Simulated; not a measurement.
Density of states of BaAlGeH

```cif
data_structure
_symmetry_space_group_name_H-M 'P3m1'
_symmetry_Int_Tables_number 156
_cell_length_a 4.3448
_cell_length_b 4.3448
_cell_length_c 5.2161
_cell_angle_alpha 90.000
_cell_angle_beta 90.000
_cell_angle_gamma 120.000
_cell_volume 85.27
loop_
_atom_site_label
_atom_site_type_symbol
_atom_site_symmetry_multiplicity
_atom_site_Wyckoff_symbol
_atom_site_fract_x
_atom_site_fract_y
_atom_site_fract_z
_atom_site_occupancy
Ba1 Ba 1 a 0.00000 0.00000 0.00000 1
Al1 Al 1 c 0.66667 0.33333 0.53950 1
Ge1 Ge 1 b 0.33333 0.66667 0.45510 1
H1 H 1 c 0.66667 0.33333 0.87030 1
```

The runs use the primitive cell with vectors (4.345, 0.000, 0.000), (-2.172, 3.763, 0.000), (0.000, 0.000, 5.216) Å, to which the k mesh refers.

Structure: COD 4302558, as refined from experiment and not relaxed.

Spin–orbit coupling is left out, though it moves levels of the heavy atoms by tenths of an eV or more.

Level of theory: DFT, PBEsol, all-electron LAPW, scalar-relativistic.

The runs use a Γ-centred 8×8×6 k mesh, Fermi–Dirac smearing of 0.02 eV, basis error target 1 meV/atom, no spin polarisation.

States per eV and cell, averaged over 0.6 eV, from -9.5 to 2.3 eV, with energies (bin centres) from the valence-band top; empty bins are left out. The partial columns, the largest 5 alone, are projections on Löwdin-orthogonalised atomic shells (those that the program's projection atoms carry: the occupied ones and, for some elements, an empty d or f shell; other empty shells have no column), summed over atoms of an element. Weights on diffuse s and p shells depend on that basis and aren't pure angular character.

| E (eV) | total | Ge 4p | Al 3p | Ge 4s | H 1s | Al 3s |
| --- | --- | --- | --- | --- | --- | --- |
| -9.3 | 0.06 | 0.00 | 0.00 | 0.03 | 0.00 | 0.01 |
| -8.7 | 0.66 | 0.01 | 0.05 | 0.30 | 0.01 | 0.15 |
| -8.1 | 1.76 | 0.05 | 0.31 | 0.96 | 0.03 | 0.26 |
| -7.5 | 0.85 | 0.01 | 0.21 | 0.53 | 0.01 | 0.05 |
| -5.7 | 1.29 | 0.26 | 0.09 | 0.07 | 0.34 | 0.42 |
| -5.1 | 1.64 | 0.19 | 0.25 | 0.17 | 0.58 | 0.27 |
| -4.5 | 0.40 | 0.02 | 0.07 | 0.06 | 0.19 | 0.02 |
| -3.3 | 1.21 | 0.35 | 0.36 | 0.01 | 0.31 | 0.08 |
| -2.7 | 1.54 | 0.56 | 0.46 | 0.03 | 0.27 | 0.12 |
| -2.1 | 1.32 | 0.62 | 0.46 | 0.02 | 0.06 | 0.08 |
| -1.5 | 1.64 | 0.86 | 0.60 | 0.02 | 0.02 | 0.05 |
| -0.9 | 2.74 | 1.82 | 0.36 | 0.03 | 0.12 | 0.03 |
| -0.3 | 1.55 | 1.02 | 0.16 | 0.01 | 0.14 | 0.01 |
| 0.9 | 0.33 | 0.04 | 0.12 | 0.03 | 0.01 | 0.02 |
| 1.5 | 1.61 | 0.19 | 0.49 | 0.12 | 0.06 | 0.14 |
| 2.1 | 1.77 | 0.20 | 0.46 | 0.13 | 0.04 | 0.15 |

Problem. Which of the resolved shells contributes most in the top eV of the valence band?

Solution. Ge 4p, with 67 % of all states there; Al 3p follows with 10 %.

Run time: the run behind this (4 atoms in its input) took 49 s on one thread of Intel Xeon 6975P-C (Granite Rapids), with a peak memory of 0.55 GiB. Launch command: `dft run input.yaml --threads 1 --pin off --max-ram 4096MiB --backend cpu --events-out ev --progress --plain --runs-dir out`. The host was shared, and the program was a development build.
